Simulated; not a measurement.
# CuO (P-1): settings compared

The runs below take CuO through single point, relaxation of cell and atoms, with PBE, r2SCAN+U.

Program: an electronic-structure code. These are calculated values, not measurements. Logs are shortened: lines on timing, memory, paths and dates and some standing lists are left out, and cuts for length are marked.

## (1) The structure

The typed cell holds 4 atoms: a = 2.880 Å, b = 2.880 Å, c = 5.176 Å, α = 89.81°, β = 89.81°, γ = 89.22°.

The cell comes from a database or a generator and needn't be the stable form of this composition.

## (2) Single point, PBE

Contents of input.yaml:

```yaml
crystal:
  lattice:
    - [2.8795009639, 0.0, 0.0]
    - [0.039072758, 2.8792794796, 0.0]
    - [0.0174953863, 0.0172449008, 5.1763391994]
  atoms:
    - { symbol: Cu, position: [0.0, 0.5, 0.0] }
    - { symbol: Cu, position: [0.5, 0.0, 0.5] }
    - { symbol: O, position: [0.99842397, 0.00167178, 0.7498871] }
    - { symbol: O, position: [0.00157603, 0.99832822, 0.2501129] }
hamiltonian:
  xc: pbe
  pseudopotentials: { kind: paw }
kpoints:
  mp_grid: { grid: [7, 7, 4] }
scf:
  occupations: { method: fermi_dirac, width: 0.05 }
output:
  forces: true
  stress: true
  eigenvalues: true
```

Potentials or basis: built-in PAW.

Started as:

```sh
$ dft run input.yaml --threads 2 --pin off --max-ram 5632MiB --backend cpu --events-out ev --progress --plain --runs-dir out
```

Output:

```text
Warning: RAYON_NUM_THREADS=2 ignored (pool sized by the plan → 2); use --threads N
Engine: dft, aarch64-unknown-linux-gnu
Pseudopotentials: kind: paw
Pseudopotential: Cu, paw, valence charge 19, recommended cutoff 420 eV (normal), Cu.paw
Pseudopotential: O, paw, valence charge 6, recommended cutoff 420 eV (normal), O.paw
Functional definition: PBE
  parameter kappa = 0.804
  parameter beta = 0.06672455060314922
  exchange = pbe_x(kappa = kappa, mu = beta*pi^2/3)
  correlation = pbe_c(beta = beta)
Crystal: 4 atoms, lattice volume = 42.916 Å³
Basis set: ecut = 420 eV, 827 PW (Γ), exchange–correlation on 40×40×72 points (8 copies of the dense FFT grid, shifted against one another)
Bands: 30, of which v1, the nominal top of the filled ones, is band 25 counted from 1 (24 counted from 0)
Symmetry: 2 space group operations
Space group: P-1 (ITA 2), of the structure as read, at distance tolerance 3.5e-5 Å
k-points: 99 of 196
Non-local potential: Cu, projectors of the file, l = 0: 3, l = 1: 2, l = 2: 3, l = 3: 1
Non-local potential: O, projectors of the file, l = 0: 2, l = 1: 2, l = 2: 1
PAW form: soft (Blöchl's): semilocal exchange-correlation on the pseudo side does not see the compensation charge
PAW one-centre angular grid: Cu, 590 points (default); XC on 64 Gauss nodes
PAW one-centre angular grid: O, 110 points (default); XC on 64 Gauss nodes
Initial density: superposition of atomic densities (neutral atoms: chi_scale 0, normalization atom), corrected by the library's trained network
Initial wavefunctions: pseudopotential atomic-orbital guess
Functional: x = pbe(κ = 0.804, μ = 0.2195149727645171), c = pbe(β = 0.06672455060314922)
SCF iter   1: F=—  HF=-14382.545214 eV  |F-HF|=—  |Δ(HF+E_count)|=         —  Δρ=5.17e-3  dr2=4.24e-3  ethr=1.77e-3  ⟨swp⟩=5.5  Hψ=10574  notcnv=0
preconditioner: auto → LDOS  [metal: Δε(μ)=0.043 eV  Ē_g=11.339 eV  σ=0.050 eV  W_gap=0.21  n_scr=16 (ndim 8)  ℏωp=33.1 eV  f_vac=0.037  D(μ)=1.50/eV (n_scr^D=16)  β→1.0]
SCF iter   2: F=—  HF=-14382.545001 eV  |F-HF|=—  |Δ(HF+E_count)|=   2.13e-4  Δρ=1.15e-3  dr2=3.82e-4  ethr=8.48e-6  ⟨swp⟩=2.0  Hψ=5359  notcnv=0
SCF iter   3: F=—  HF=-14382.544959 eV  |F-HF|=—  |Δ(HF+E_count)|=   4.15e-5  Δρ=3.82e-4  dr2=3.49e-5  ethr=7.64e-7  ⟨swp⟩=2.0  Hψ=3677  notcnv=0
SCF iter   4: F=—  HF=-14382.544814 eV  |F-HF|=—  |Δ(HF+E_count)|=   1.45e-4  Δρ=2.08e-4  dr2=1.05e-5  ethr=6.99e-8  ⟨swp⟩=2.3  Hψ=4534  notcnv=0
SCF iter   5: F=—  HF=-14382.544811 eV  |F-HF|=—  |Δ(HF+E_count)|=   3.39e-6  Δρ=7.86e-5  dr2=1.44e-6  ethr=2.10e-8  ⟨swp⟩=2.1  Hψ=5076  notcnv=0
SCF iter   6: F=-14382.544811 eV  HF=-14382.544811 eV  |F-HF|=9.29e-8  |Δ(HF+E_count)|=   2.08e-7  Δρ=2.05e-5  dr2=9.79e-8  ethr=2.00e-10  ⟨swp⟩=3.0  Hψ=11942  notcnv=0
SCF 1 converged in 6 iterations: F = -14382.544811 eV  dr2 = 9.79e-8
SCF converged after 6 iterations
Free energy (F): -14382.544811 eV
Harris-Foulkes:  -14382.544811 eV  (|F-HF|=9.29e-8)
Internal energy: -14382.531610 eV  (E = F + TS)
E sigma→0 (E₀):  -14382.538210 eV
Entropy (-TS):   -0.013201 eV (-3.300 meV/atom)
Fermi energy:    11.463549 eV
--- Per-component energies (eV) ---
  E_band       = -903.733376
  E_kinetic    = 943.106650
  E_local      = -10028.101926  (includes V_loc(G=0)·N_el)
  E_nonlocal   = 875.641719
  E_hartree    = 4343.450727
  E_xc         = -324.121482
  E_vxc        = -416.070602  (∫ρ·V_xc dr)
  E_paw        = -3636.814672  (= ΣΔE_a)
  E_vpaw       = -965.179759  (= ΣTr[D̂ρ^β])
  E_aug_tail   = 0.005569  (compensation charges beyond the density's cutoff)
  E_ewald      = -6555.698196
  E_smearing   = -0.013201  (= −TS)
  E_closure    = -0.000000  (closes the sum)
  Σ components = -14382.544811   (vs F -14382.544811, Δ=0.00e0)
--- Forces (eV/Å), atoms counted from 1 ---
  atom   1  Cu     0.00000000     0.00000000     0.00000000
  atom   2  Cu     0.00000000     0.00000000     0.00000000
  atom   3  O      0.00431615    -0.00592325     0.00933268
  atom   4  O     -0.00431615     0.00592325    -0.00933268
  max |Σ_I F_I| component: 0.00e0 eV/Å
--- Stress (GPa, compression-positive) ---
        6.439771      -0.044672      -0.003325
       -0.044672       6.398431       0.010569
       -0.003325       0.010569       4.640096
  P = ⅓ Tr σ = 5.8261 GPa (58.261 kbar)
--- Band table (eV; the first three rows and the last of 99) ---
  k-point 0: bands = ["-101.3610", "-101.3569", "-58.8533", "-58.8485", "-58.8197", "-58.8120", "-58.5203", "-58.5177", "-8.6188", "-7.3040", "3.0181", "5.8645", "5.8923", "7.5604", "7.9451", "7.9497", "7.9944", "8.2915", "8.6469", "8.9759", "8.9865", "9.0245", "9.1076", "9.3938", "12.1065", "12.1400", "12.9171", "17.6093", "18.7625", "25.0860"]
  k-point 1: bands = ["-101.3610", "-101.3569", "-58.8533", "-58.8485", "-58.8190", "-58.8127", "-58.5203", "-58.5177", "-8.4557", "-7.5338", "3.6144", "5.8948", "5.9160", "6.9896", "7.6649", "7.6657", "7.7324", "7.9877", "8.9064", "9.0366", "9.0952", "9.2621", "9.4319", "9.4449", "11.8574", "11.8854", "13.6652", "16.3994", "20.4558", "25.2632"]
  k-point 2: bands = ["-101.3610", "-101.3569", "-58.8533", "-58.8485", "-58.8182", "-58.8136", "-58.5203", "-58.5177", "-8.0286", "-8.0252", "5.1371", "5.1428", "5.9316", "5.9390", "7.4693", "7.4697", "7.8987", "7.9009", "9.0404", "9.0417", "9.0650", "9.0683", "9.8815", "9.8827", "11.5439", "11.5482", "15.0055", "15.0086", "22.9948", "23.0005"]
  k-point 98: bands = ["-101.3601", "-101.3560", "-58.8674", "-58.8504", "-58.8164", "-58.8123", "-58.5293", "-58.5217", "-7.7947", "-7.1984", "4.4386", "4.5487", "5.5704", "5.7761", "6.9471", "7.2033", "8.3319", "8.7033", "8.7693", "8.9571", "9.1186", "9.2916", "9.5028", "9.8401", "11.2082", "11.8346", "15.5754", "16.9300", "19.7434", "21.9659"]
```

Run time: 2.9 s. Hardware: 2 threads of Arm Neoverse V1, shared host; peak memory 0.37 GiB.

What came out:

| Quantity | Value |
| --- | --- |
| Free energy | -14382.5448 eV |
| Pressure | 5.8 GPa |
| Largest force | 0.012 eV/Å |
| Band gap on the k mesh | none (metal or under the smearing width) |

Forces in eV/Å, atoms in the order of the input:
```
Cu   0.000  0.000  0.000
Cu   0.000  0.000  0.000
O    0.004 -0.006  0.009
O   -0.004  0.006 -0.009
```

Levels at points of the mesh, in eV from the Fermi level:
```
            k point  band 23  band 24  band 25  band 26  band 27  band 28
 (0.00, 0.00, 0.00)    -2.36    -2.07     0.64     0.68     1.45     6.15
(0.00, 0.00, -0.50)    -1.58    -1.58     0.08     0.08     3.54     3.55
```

Caveat: the pressure holds a Pulay correction of +0.7 GPa for the finite cutoff; the run has no spin polarisation; semilocal functionals often make such compounds metallic where correlation or magnetic order opens a gap, which also shifts bond lengths.

## (3) Relaxation of cell and atoms, r2SCAN+U

input.yaml: that of step 2 with these lines changed.

```diff
@@ -11,6 +11,7 @@
 hamiltonian:
-  xc: pbe
+  xc: r2scan
   pseudopotentials: { kind: paw }
+  hubbard: { sites: [{ species: Cu, l: d, u_eff: 4.5 }] }
 kpoints:
-  mp_grid: { grid: [7, 7, 4] }
+  mp_grid: { grid: [9, 9, 5] }
 scf:
@@ -21 +22,5 @@
   eigenvalues: true
+relax:
+  f_tol: 0.01
+  max_steps: 40
+  cell: { stress_tol: 0.05 }
```

Potentials or basis: built-in PAW.

Started as:

```sh
$ dft run input.yaml --threads 2 --pin off --max-ram 5632MiB --backend cpu --events-out ev --progress --plain --runs-dir out
```

Run time: 88 s. Hardware: 2 threads of Arm Neoverse V1, shared host; peak memory 0.83 GiB.

The run converged. Its results:

```yaml
Free_energy: -14395.2323 eV
Relaxed_volume: 10.87 Å³/atom
Relaxed_cell: a = 2.906 Å, b = 2.906 Å, c = 5.148 Å, α = 89.81°, β = 89.81°, γ = 89.32°
Space_group_after_relaxing_to_0.05_Å: Cccm (No. 66)
Energy_gained_by_relaxing: 1.1 meV/atom
Ionic_steps: 4
Pressure_after_relaxing: 0.0 GPa
Band_gap_on_the_k_mesh: none (metal or under the smearing width)
```

Forces on the atoms (eV/Å):
```
Cu   0.000  0.000  0.000
Cu   0.000  0.000  0.000
O    0.001 -0.002  0.002
O   -0.001  0.002 -0.002
```

The path:
| step | energy change (eV) | largest force (eV/Å) | volume (Å³) |
| --- | --- | --- | --- |
| 1 | 0.0000 | 0.0095 | 42.92 |
| 2 | -0.0033 | 0.0065 | 43.20 |
| 3 | -0.0040 | 0.0024 | 43.47 |
| 4 | -0.0045 | 0.0024 | 43.47 |

Final structure:
```
Cu O
1.0
     2.90573   -0.00235   -0.00020
     0.03708    2.90604   -0.00010
     0.01728    0.01721    5.14744
Cu O
2 2
Direct
  0.00000 0.50000 0.00000
  0.50000 0.00000 0.50000
  0.99855 0.00152 0.74998
  0.00145 0.99848 0.25002
```

Levels at points of the mesh, in eV from the Fermi level:
```csv
k point,band 23,band 24,band 25,band 26,band 27,band 28
"(0.00, 0.00, 0.00)",-2.96,-2.47,0.71,0.74,2.02,7.03
```

Eigenvalues of the final occupation matrices:
| site | spin | trace | eigenvalues |
| --- | --- | --- | --- |
| site 1 | 1 | 4.74 | 0.78 0.97 0.99 0.99 1.00 |
| site 2 | 1 | 4.74 | 0.78 0.97 0.99 0.99 1.00 |

Caveat: the plane-wave basis is chosen anew once the cell has moved, so the energies of steps on either side of that aren't comparable; the run has no spin polarisation; U without spin polarisation on a metal has little footing; the PAW data sets come from PBE, with cores solved anew for the run's functional, which leaves a small shift of forces and pressure.
